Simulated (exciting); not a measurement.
# GaSb (F-43m) in exciting: notebook

Aim: see how the results for GaSb move with the level of theory and the settings. Levels: PBE, LDA, RGE2. Tasks: band structure.

Everything below comes from runs of exciting sodium. Logs are shortened: lines on timing, memory, paths and dates and some standing lists are left out, and cuts for length are marked.

**The experiment to reproduce.**

A printed reference work, data compilation reports, for a bulk crystal of GaSb at 4.2 K: band gap 0.811 eV (direct).

The results are compared with them further down.

### 1 The crystal as given

The structure is cubic, space group F-43m (No. 216). Conventional cell: a = 6.118 Å, b = 6.118 Å, c = 6.118 Å, α = 90.00°, β = 90.00°, γ = 90.00°. Sb (site symmetry -43m) has 4 Ga at 2.65 Å as nearest neighbours. Ga (site symmetry -43m) is surrounded by 4 Sb at 2.65 Å.

### 2 Band structure, PBE

input.xml reads:

```xml
<input>
  <title>GaSb</title>
  <structure speciespath="./" tshift="false">
    <crystal scale="1">
      <basevect>0.000000000000 5.780672215230 5.780672215230</basevect>
      <basevect>5.780672215230 0.000000000000 5.780672215230</basevect>
      <basevect>5.780672215230 5.780672215230 0.000000000000</basevect>
    </crystal>
    <species speciesfile="Sb.xml" rmt="2.3">
      <atom coord="0.750000000000 0.750000000000 0.750000000000"/>
    </species>
    <species speciesfile="Ga.xml" rmt="2">
      <atom coord="0.000000000000 0.000000000000 0.000000000000"/>
    </species>
  </structure>
  <groundstate do="fromscratch" ngridk="8 8 8" rgkmax="9" gmaxvr="14" lmaxapw="10" lmaxmat="10" lmaxvr="8" xctype="GGA_PBE" stype="Fermi Dirac" swidth="0.00183747" nempty="10" ValenceRelativity="iora*" epsengy="1e-05" epspot="1e-05" maxscl="60" outputlevel="low"/>
  <properties>
    <bandstructure>
      <plot1d>
        <path steps="80">
          <point coord="0 0 0" label="G"/>
          <point coord="0.5 0 0.5" label="X"/>
          <point coord="0.5 0.25 0.75" label="W"/>
          <point coord="0.375 0.375 0.75" label="K"/>
          <point coord="0 0 0" label="G"/>
          <point coord="0.5 0.5 0.5" label="L"/>
          <point coord="0.625 0.25 0.625" label="U"/>
          <point coord="0.5 0.25 0.75" label="W"/>
          <point coord="0.5 0.5 0.5" label="L"/>
          <point coord="0.375 0.375 0.75" label="K" breakafter="true"/>
          <point coord="0.625 0.25 0.625" label="U"/>
          <point coord="0.5 0 0.5" label="X"/>
        </path>
      </plot1d>
    </bandstructure>
    <dos nwdos="300" winddos="-0.6 0.5" inttype="tetra" ngrdos="100" nsmdos="2"/>
    <chargedensityplot>
      <plot3d>
        <box grid="22 22 22">
          <origin coord="0 0 0"/>
          <point coord="1 0 0"/>
          <point coord="0 1 0"/>
          <point coord="0 0 1"/>
        </box>
      </plot3d>
    </chargedensityplot>
    <elfplot>
      <plot3d>
        <box grid="22 22 22">
          <origin coord="0 0 0"/>
          <point coord="1 0 0"/>
          <point coord="0 1 0"/>
          <point coord="0 0 1"/>
        </box>
      </plot3d>
    </elfplot>
    <exccplot>
      <plot3d>
        <box grid="22 22 22">
          <origin coord="0 0 0"/>
          <point coord="1 0 0"/>
          <point coord="0 1 0"/>
          <point coord="0 0 1"/>
        </box>
      </plot3d>
    </exccplot>
  </properties>
</input>
```

Potentials or basis: all-electron LAPW+lo, shipped species files, valence relativity iora*.

Launch:

```console
$ OMP_NUM_THREADS=1 exciting_smp
```

INFO.OUT:

```text
================================================================================
EXCITING SODIUM started
[... 10 lines left out ...]

 Lattice vectors (cartesian) :
      0.0000000000      5.7806722152      5.7806722152
      5.7806722152      0.0000000000      5.7806722152
      5.7806722152      5.7806722152      0.0000000000

 Reciprocal lattice vectors (cartesian) :
     -0.5434649357      0.5434649357      0.5434649357
      0.5434649357     -0.5434649357      0.5434649357
      0.5434649357      0.5434649357     -0.5434649357

 Unit cell volume                           :     386.3358654833
 Brillouin zone volume                      :       0.6420584667

 Species :    1 (Sb)
     parameters loaded from                 :    Sb.xml
     name                                   :    antimony

     atomic positions (lattice) :
       1 :   0.75000000  0.75000000  0.75000000

 Species :    2 (Ga)
     parameters loaded from                 :    Ga.xml
     name                                   :    gallium

     atomic positions (lattice) :
       1 :   0.00000000  0.00000000  0.00000000

 Total number of atoms per unit cell        :       2

 Spin treatment                             :    spin-unpolarised

 Number of Bravais lattice symmetries       :      48
 Number of crystal symmetries               :      24

 k-point grid                               :       8    8    8
 Total number of k-points                   :      43
 k-point set is reduced with crystal symmetries

 R^MT_min * |G+k|_max (rgkmax)              :       9.00000000

 G-vector grid sizes                        :      40    40    40
 Total number of G-vectors                  :   17933

 Total nuclear charge                       :     -82.00000000
 Total electronic charge                    :      82.00000000

 Number of empty states                     :      10
 Total number of valence states             :      25

 Exchange-correlation type                  :      20
[... 11 lines left out ...]
* Groundstate module started                                                   *
********************************************************************************
 Output level for this task is set to low

++++++++++++++++++++++++++++++++++++++++++++++++++++++++++++++++++++++++++++++++
[... 5 lines left out ...]
+ SCF iteration number :    1                                                  +
++++++++++++++++++++++++++++++++++++++++++++++++++++++++++++++++++++++++++++++++
 Total energy                               :     -8427.70048062
 _______________________________________________________________
 Fermi energy                               :         0.18006610
 DOS at Fermi energy (states/Ha/cell)       :         1.44444780
 Electron charge: Core leakage              :         0.00989879

++++++++++++++++++++++++++++++++++++++++++++++++++++++++++++++++++++++++++++++++
+ SCF iteration number :    2                                                  +
++++++++++++++++++++++++++++++++++++++++++++++++++++++++++++++++++++++++++++++++
 Total energy                               :     -8428.03631398
 _______________________________________________________________
 Fermi energy                               :         0.18113840
 DOS at Fermi energy (states/Ha/cell)       :         1.58055182
 Electron charge: Core leakage              :         0.00983458

 RMS change in effective potential (target) :  0.350808E-01  ( 0.100000E-04)
 Absolute change in total energy   (target) :  0.335833      ( 0.100000E-04)
 Charge distance                   (target) :  0.751791E-03  ( 0.100000E-04)

++++++++++++++++++++++++++++++++++++++++++++++++++++++++++++++++++++++++++++++++
+ SCF iteration number :    3                                                  +
++++++++++++++++++++++++++++++++++++++++++++++++++++++++++++++++++++++++++++++++
 Total energy                               :     -8428.01900694
 _______________________________________________________________
 Fermi energy                               :         0.18198228
 DOS at Fermi energy (states/Ha/cell)       :         1.61771525
 Electron charge: Core leakage              :         0.00980510

 RMS change in effective potential (target) :  0.263549E-01  ( 0.100000E-04)
 Absolute change in total energy   (target) :  0.173070E-01  ( 0.100000E-04)
 Charge distance                   (target) :  0.393432E-03  ( 0.100000E-04)

++++++++++++++++++++++++++++++++++++++++++++++++++++++++++++++++++++++++++++++++
+ SCF iteration number :    4                                                  +
++++++++++++++++++++++++++++++++++++++++++++++++++++++++++++++++++++++++++++++++
 Total energy                               :     -8427.96968542
 _______________________________________________________________
 Fermi energy                               :         0.18231064
 DOS at Fermi energy (states/Ha/cell)       :         1.59408041
 Electron charge: Core leakage              :         0.00975207

 RMS change in effective potential (target) :  0.193011E-02  ( 0.100000E-04)
 Absolute change in total energy   (target) :  0.493215E-01  ( 0.100000E-04)
 Charge distance                   (target) :  0.673875E-03  ( 0.100000E-04)

++++++++++++++++++++++++++++++++++++++++++++++++++++++++++++++++++++++++++++++++
+ SCF iteration number :    5                                                  +
++++++++++++++++++++++++++++++++++++++++++++++++++++++++++++++++++++++++++++++++
 Total energy                               :     -8427.37619821
 _______________________________________________________________
 Fermi energy                               :         0.18341417
 DOS at Fermi energy (states/Ha/cell)       :         1.64355928
 Electron charge: Core leakage              :         0.00976737

 RMS change in effective potential (target) :  0.193833E-02  ( 0.100000E-04)
 Absolute change in total energy   (target) :  0.593487      ( 0.100000E-04)
 Charge distance                   (target) :  0.604607E-03  ( 0.100000E-04)

++++++++++++++++++++++++++++++++++++++++++++++++++++++++++++++++++++++++++++++++
+ SCF iteration number :    6                                                  +
++++++++++++++++++++++++++++++++++++++++++++++++++++++++++++++++++++++++++++++++
 Total energy                               :     -8427.81337718
 _______________________________________________________________
 Fermi energy                               :         0.18306659
 DOS at Fermi energy (states/Ha/cell)       :         1.63330063
 Electron charge: Core leakage              :         0.00975184

 RMS change in effective potential (target) :  0.240610E-03  ( 0.100000E-04)
 Absolute change in total energy   (target) :  0.437179      ( 0.100000E-04)
 Charge distance                   (target) :  0.269092E-03  ( 0.100000E-04)

++++++++++++++++++++++++++++++++++++++++++++++++++++++++++++++++++++++++++++++++
+ SCF iteration number :    7                                                  +
++++++++++++++++++++++++++++++++++++++++++++++++++++++++++++++++++++++++++++++++
 Total energy                               :     -8427.78152034
 _______________________________________________________________
 Fermi energy                               :         0.18302351
 DOS at Fermi energy (states/Ha/cell)       :         1.62930581
 Electron charge: Core leakage              :         0.00975286

 RMS change in effective potential (target) :  0.433971E-04  ( 0.100000E-04)
 Absolute change in total energy   (target) :  0.318568E-01  ( 0.100000E-04)
 Charge distance                   (target) :  0.472484E-04  ( 0.100000E-04)

++++++++++++++++++++++++++++++++++++++++++++++++++++++++++++++++++++++++++++++++
+ SCF iteration number :    8                                                  +
++++++++++++++++++++++++++++++++++++++++++++++++++++++++++++++++++++++++++++++++
 Total energy                               :     -8427.77703994
 _______________________________________________________________
 Fermi energy                               :         0.18301625
 DOS at Fermi energy (states/Ha/cell)       :         1.62997312
 Electron charge: Core leakage              :         0.00975311

 RMS change in effective potential (target) :  0.699382E-05  ( 0.100000E-04)
 Absolute change in total energy   (target) :  0.448040E-02  ( 0.100000E-04)
 Charge distance                   (target) :  0.937916E-05  ( 0.100000E-04)

++++++++++++++++++++++++++++++++++++++++++++++++++++++++++++++++++++++++++++++++
+ SCF iteration number :    9                                                  +
++++++++++++++++++++++++++++++++++++++++++++++++++++++++++++++++++++++++++++++++
 Total energy                               :     -8427.77739930
 _______________________________________________________________
 Fermi energy                               :         0.18302022
 DOS at Fermi energy (states/Ha/cell)       :         1.62993380
 Electron charge: Core leakage              :         0.00975311

 RMS change in effective potential (target) :  0.229422E-05  ( 0.100000E-04)
 Absolute change in total energy   (target) :  0.359354E-03  ( 0.100000E-04)
 Charge distance                   (target) :  0.963924E-06  ( 0.100000E-04)

++++++++++++++++++++++++++++++++++++++++++++++++++++++++++++++++++++++++++++++++
+ SCF iteration number :   10                                                  +
++++++++++++++++++++++++++++++++++++++++++++++++++++++++++++++++++++++++++++++++
 Total energy                               :     -8427.77739320
 _______________________________________________________________
 Fermi energy                               :         0.18301910
 DOS at Fermi energy (states/Ha/cell)       :         1.62995753
 Electron charge: Core leakage              :         0.00975311

 RMS change in effective potential (target) :  0.596430E-06  ( 0.100000E-04)
 Absolute change in total energy   (target) :  0.610011E-05  ( 0.100000E-04)
 Charge distance                   (target) :  0.282655E-06  ( 0.100000E-04)

++++++++++++++++++++++++++++++++++++++++++++++++++++++++++++++++++++++++++++++++
+ SCF iteration number :   11                                                  +
++++++++++++++++++++++++++++++++++++++++++++++++++++++++++++++++++++++++++++++++
 Total energy                               :     -8427.77722379
 _______________________________________________________________
 Fermi energy                               :         0.18301919
 DOS at Fermi energy (states/Ha/cell)       :         1.62995349
 Electron charge: Core leakage              :         0.00975312

 RMS change in effective potential (target) :  0.130421E-06  ( 0.100000E-04)
 Absolute change in total energy   (target) :  0.169412E-03  ( 0.100000E-04)
 Charge distance                   (target) :  0.571342E-07  ( 0.100000E-04)

++++++++++++++++++++++++++++++++++++++++++++++++++++++++++++++++++++++++++++++++
+ SCF iteration number :   12                                                  +
++++++++++++++++++++++++++++++++++++++++++++++++++++++++++++++++++++++++++++++++
 Total energy                               :     -8427.77725760
 _______________________________________________________________
 Fermi energy                               :         0.18301917
 DOS at Fermi energy (states/Ha/cell)       :         1.62995581
 Electron charge: Core leakage              :         0.00975311

 RMS change in effective potential (target) :  0.133496E-07  ( 0.100000E-04)
 Absolute change in total energy   (target) :  0.338177E-04  ( 0.100000E-04)
 Charge distance                   (target) :  0.117861E-07  ( 0.100000E-04)

++++++++++++++++++++++++++++++++++++++++++++++++++++++++++++++++++++++++++++++++
+ SCF iteration number :   13                                                  +
++++++++++++++++++++++++++++++++++++++++++++++++++++++++++++++++++++++++++++++++
 Total energy                               :     -8427.77725648
 _______________________________________________________________
 Fermi energy                               :         0.18301917
 DOS at Fermi energy (states/Ha/cell)       :         1.62995079
 Electron charge: Core leakage              :         0.00975311

 RMS change in effective potential (target) :  0.505813E-08  ( 0.100000E-04)
 Absolute change in total energy   (target) :  0.112371E-05  ( 0.100000E-04)
 Charge distance                   (target) :  0.144823E-08  ( 0.100000E-04)

++++++++++++++++++++++++++++++++++++++++++++++++++++++++++++++++++++++++++++++++
+ SCF iteration number :   14                                                  +
++++++++++++++++++++++++++++++++++++++++++++++++++++++++++++++++++++++++++++++++
 Total energy                               :     -8427.77725679
 _______________________________________________________________
 Fermi energy                               :         0.18301918
 DOS at Fermi energy (states/Ha/cell)       :         1.62995059
 Electron charge: Core leakage              :         0.00975311

 RMS change in effective potential (target) :  0.655999E-09  ( 0.100000E-04)
 Absolute change in total energy   (target) :  0.308568E-06  ( 0.100000E-04)
 Charge distance                   (target) :  0.418115E-09  ( 0.100000E-04)

++++++++++++++++++++++++++++++++++++++++++++++++++++++++++++++++++++++++++++++++
| Convergency criteria checked for the last 2 iterations                       +
| Convergence targets achieved. Performing final SCF iteration                 +
++++++++++++++++++++++++++++++++++++++++++++++++++++++++++++++++++++++++++++++++
 Total energy                               :     -8427.77725711
 _______________________________________________________________
 Fermi energy                               :         0.18301918
 DOS at Fermi energy (states/Ha/cell)       :         1.62995065
 Electron charge: Core leakage              :         0.00975311

++++++++++++++++++++++++++++++++++++++++++++++++++++++++++++++++++++++++++++++++
[... 9 lines left out ...]
| EXCITING SODIUM stopped                                                      =
================================================================================
```

Wall time 11 min (1 thread of Arm Neoverse N1, shared host); peak memory 0.15 GiB.

Results:

- Free energy: -229331.5026 eV
- Band gap on the k mesh: none (metal or under the smearing width)

Levels at the corners of the path, in eV from the Fermi level:
| point | band 11 | band 12 | band 13 | band 14 | band 15 | band 16 | band 17 | band 18 |
| --- | --- | --- | --- | --- | --- | --- | --- | --- |
| Γ | -11.54 | -0.06 | -0.06 | -0.06 | -0.04 | 2.72 | 2.72 | 2.72 |
| X | -9.09 | -6.87 | -2.63 | -2.63 | 0.86 | 1.21 | 8.65 | 8.65 |
| W | -9.05 | -6.74 | -3.40 | -3.18 | 3.63 | 4.28 | 4.36 | 4.72 |
| K | -9.16 | -6.69 | -3.66 | -2.25 | 1.36 | 3.83 | 6.56 | 6.77 |
| Γ | -11.54 | -0.06 | -0.06 | -0.06 | -0.04 | 2.72 | 2.72 | 2.72 |
| L | -9.92 | -6.42 | -1.22 | -1.22 | 0.34 | 3.70 | 3.70 | 6.43 |
| U | -9.16 | -6.69 | -3.66 | -2.25 | 1.36 | 3.83 | 6.56 | 6.77 |
| W | -9.05 | -6.74 | -3.40 | -3.18 | 3.63 | 4.28 | 4.36 | 4.72 |
| L | -9.92 | -6.42 | -1.22 | -1.22 | 0.34 | 3.70 | 3.70 | 6.43 |
| K | -9.16 | -6.69 | -3.66 | -2.25 | 1.36 | 3.83 | 6.56 | 6.77 |
| U | -9.16 | -6.69 | -3.66 | -2.25 | 1.36 | 3.83 | 6.56 | 6.77 |
| X | -9.09 | -6.87 | -2.63 | -2.63 | 0.86 | 1.21 | 8.65 | 8.65 |

States per cell in windows of 1 eV (zero at the Fermi level; states under -8 eV left out):
```csv
from (eV),total
-8.0,0.00
-7.0,1.07
-6.0,0.50
-5.0,0.23
-4.0,0.99
-3.0,1.57
-2.0,1.31
-1.0,0.30
0.0,0.14
1.0,1.40
2.0,1.05
3.0,1.47
4.0,1.56
5.0,1.08
6.0,1.34
7.0,1.40
```

Caveat: the tetrahedron DOS on this energy grid can lose part of the weight of narrow d or f bands; spin-orbit coupling is left out, which moves the levels of the heavy elements; this crystal is a semiconductor, whose small gap the functional closes, so the metal is an error of the method.

(Continued in part 2 of 2.)
